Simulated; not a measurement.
A crystal relaxed with r2SCAN in a plane-wave code has space group P3m1 (No. 156) and a = 3.517 Å, c = 6.853 Å.

```
atom  site       x       y       z
  Xx    1a  0.0000  0.0000  0.0083
  Ag    1b  0.3333  0.6667  0.5431
   S    1b  0.3333  0.6667  0.1892
   S    1c  0.6667  0.3333  0.8044
```

r2SCAN gives an indirect gap of 2.33 eV, from Γ–M (0.30 of the way from Γ) to Γ; the least direct gap is 2.40 eV at Γ. HSE06 gives an indirect gap of 2.86 eV, from Γ–M (0.30 of the way from Γ) to Γ; the least direct gap is 2.94 eV at Γ. With PBE the valence top lies at Γ–M (0.30 of the way from Γ) and the conduction bottom at Γ, 1.78 eV higher; the smallest vertical gap, at Γ, is 1.86 eV. Meshes: r2SCAN 12×12×4, HSE06 6×6×4, PBE 12×12×4. r2SCAN's ε∞ is 6.5 along x and y, 7.5 along z.

Question: Which element is Xx?
A. Tl
B. Al
C. In
D. B

Answer: B. Xx is Al: AlAgS₂ (started from an entry of an open crystallographic database). Around Al lie 6 S at 2.38–2.46 Å; around Ag lie 4 S at 2.42–2.71 Å; around S lie 3 Al at 2.38 Å and 1 Ag at 2.42 Å; around S lie 3 Al at 2.46 Å and 3 Ag at 2.71 Å.

Calculated for a static, non-magnetic cell.

The runs are scalar-relativistic, without spin-orbit coupling.

Where an edge lies off the special points, it is a point of the mesh or the k point where a search put PBE's edge or least direct gap, reused for the other functionals, whose own edges may lie a little apart; PBE's own value is read along its path and can be a few hundredths of an eV high.

The meshes of the hybrids are coarse, so their gaps aren't converged to the digits shown.

Timing: 8 timed runs behind this (inputs of 4 atoms) took 4.3 s to 3.3 min of wall time each (median 27 s), on 2 threads (processor not recorded). For example: PBE band structure, 5.7 s; r2SCAN single point, 8.3 s; PBE relaxation, 17 s; r2SCAN relaxation, 36 s; HSE06 single point, 80 s. The times give a sense of scale, and aren't a controlled comparison. The program was a development build.
